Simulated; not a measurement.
Runs of the program on TlCl. The structure is cubic, space group Pm-3m (No. 221). Conventional cell: a = 3.834 Å, b = 3.834 Å, c = 3.834 Å, α = 90.00°, β = 90.00°, γ = 90.00°. Tl (site symmetry m-3m) has 8 Cl at 3.32 Å as nearest neighbours. Cl (site symmetry m-3m) is surrounded by 8 Tl at 3.32 Å.

```csv
task,level,k mesh,cutoff (eV),smearing,basis error allowed,gap on the mesh (eV),pressure (GPa)
single point,PBE,7 × 7 × 7,146,gaussian 0.022 eV,0.001 eV/atom,2.54,1.3
single point,PBE,7 × 7 × 7,146,gaussian 0.011 eV,0.001 eV/atom,2.54,1.3
band structure,PBE,7 × 7 × 7,146,fermi-dirac 0.05 eV,0.001 eV/atom,-,1.3
single point,LDA,7 × 7 × 7,145,gaussian 0.1 eV,0.001 eV/atom,(a),-3.2
single point,PBE,4 × 4 × 4,127,fermi-dirac 0.04 eV,0.003 eV/atom,2.07,1.4
```

Alike in all rows: potentials or basis all-electron LAPW, scalar-relativistic; no spin polarisation; cell as given.

Fill in the values left out.

(a) 2.35.

Caveats: spin-orbit coupling is left out, which as a rule narrows the gap of such compounds by several tenths of an eV (some runs); an odd mesh through Γ misses points on the zone boundary, where band edges often lie (some runs); spin-orbit coupling is left out, which moves the levels of the heavy elements (some runs).

A k mesh can miss the band edges, and the runs leave out spin-orbit coupling on Tl.

The runs don't all hold the same shells in valence.

Wall times with 2 atoms in the input: LDA single point, 3.6 s; PBE single point (3 runs), 2 to 3.9 s each; PBE band structure, 5.8 s. They ran on one thread of Arm Neoverse V2 or Intel Xeon Platinum 8488C (Sapphire Rapids). Each time covers all that its run computed. The hosts were shared with other jobs. The program was a development build.
